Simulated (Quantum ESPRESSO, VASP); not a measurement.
Given: the input of a run of Quantum ESPRESSO 7.5 on B5W2. 

Contents of pw.in:

```
&CONTROL
  calculation = 'scf'
  prefix = 'pwscf'
  outdir = './tmp'
  pseudo_dir = './pseudo'
  tprnfor = .true.
  tstress = .true.
  disk_io = 'low'
/
&SYSTEM
  ibrav = 0
  nat = 7
  ntyp = 2
  ecutwfc = 55
  ecutrho = 440
  nbnd = 30
  occupations = 'smearing'
  smearing = 'fd'
  degauss = 0.00367493
/
&ELECTRONS
  conv_thr = 1.4d-09
  electron_maxstep = 120
  mixing_beta = 0.5
/
ATOMIC_SPECIES
W    183.8400 W_pbe_v1.2.uspp.F.UPF
B     10.8100 b_pbe_v1.4.uspp.F.UPF
CELL_PARAMETERS angstrom
   1.5055000000    0.8692008303    6.9766666667
  -1.5055000000    0.8692008303    6.9766666667
   0.0000000000   -1.7384016605    6.9766666667
ATOMIC_POSITIONS crystal
W      0.9250000000    0.9250000000    0.9250000000
W      0.0750000000    0.0750000000    0.0750000000
B      0.5000000000    0.5000000000    0.5000000000
B      0.6670000000    0.6670000000    0.6670000000
B      0.3330000000    0.3330000000    0.3330000000
B      0.8140000000    0.8140000000    0.8140000000
B      0.1860000000    0.1860000000    0.1860000000
K_POINTS automatic
10 10 10 0 0 0
```

The input pp_density.in:

```
&INPUTPP
  prefix = 'pwscf'
  outdir = './tmp'
  filplot = 'density.dat'
  plot_num = 0
/
&PLOT
  nfile = 1
  filepp(1) = 'density.dat'
  iflag = 3
  output_format = 6
  fileout = 'density.cube'
/
```

File pp_potential.in:

```
&INPUTPP
  prefix = 'pwscf'
  outdir = './tmp'
  filplot = 'potential.dat'
  plot_num = 11
/
&PLOT
  nfile = 1
  filepp(1) = 'potential.dat'
  iflag = 3
  output_format = 6
  fileout = 'potential.cube'
/
```

Potentials or basis: SSSP 1.3 efficiency PBE.

Launch:

```sh
$ OMP_NUM_THREADS=1 pw.x -in pw.in > pw.out
$ OMP_NUM_THREADS=1 pp.x -in pp_density.in > pp_density.out
$ OMP_NUM_THREADS=1 pp.x -in pp_potential.in > pp_potential.out
```

What does the same run look like in VASP 6.6.1? Potentials or basis there: PBE PAW files B, W_sv, 520 eV.

As run (cutoffs and basis follow the program's own potentials, and thresholds, step limits or extra output files can differ):

The input INCAR:

```
  PREC = Accurate
  ENCUT = 520
  EDIFF = 1E-7
  ISMEAR = -1
  SIGMA = 0.05
  LREAL = F
  LASPH = T
  NELM = 80
  ALGO = Normal
  ISIF = 2
  LWAVE = F
  LCHARG = F
  GGA = PE
  NBANDS = 30
```

File KPOINTS:

```
regular mesh
0
Gamma
  10 10 10
```

File POSCAR:

```
B5W2
1.0
    1.5055000000      0.8692008303      6.9766666667
   -1.5055000000      0.8692008303      6.9766666667
    0.0000000000     -1.7384016605      6.9766666667
W B
2 5
Direct
    0.9250000000      0.9250000000      0.9250000000
    0.0750000000      0.0750000000      0.0750000000
    0.5000000000      0.5000000000      0.5000000000
    0.6670000000      0.6670000000      0.6670000000
    0.3330000000      0.3330000000      0.3330000000
    0.8140000000      0.8140000000      0.8140000000
    0.1860000000      0.1860000000      0.1860000000
```

Potentials or basis: VASP PAW PBE potentials, release 64 (W_sv, B).

Run with:

```bash
$ cat potpaw_PBE.64/W_sv/POTCAR potpaw_PBE.64/B/POTCAR > POTCAR
$ mpirun -np 1 vasp_std > vasp.out
```

Both were run:

|  | Quantum ESPRESSO | VASP |
| --- | --- | --- |
| Pressure | 28.1 GPa | 28.7 GPa |
| Largest force | 0.510 eV/Å | 0.513 eV/Å |

The cell lies far from this level's equilibrium.

Pressure is positive in compression.

Wall times: PBE single point in Quantum ESPRESSO, 11 min on one thread of Arm Neoverse V2. The times give a sense of scale, and aren't a controlled comparison. The hosts were shared, so the times are rough.
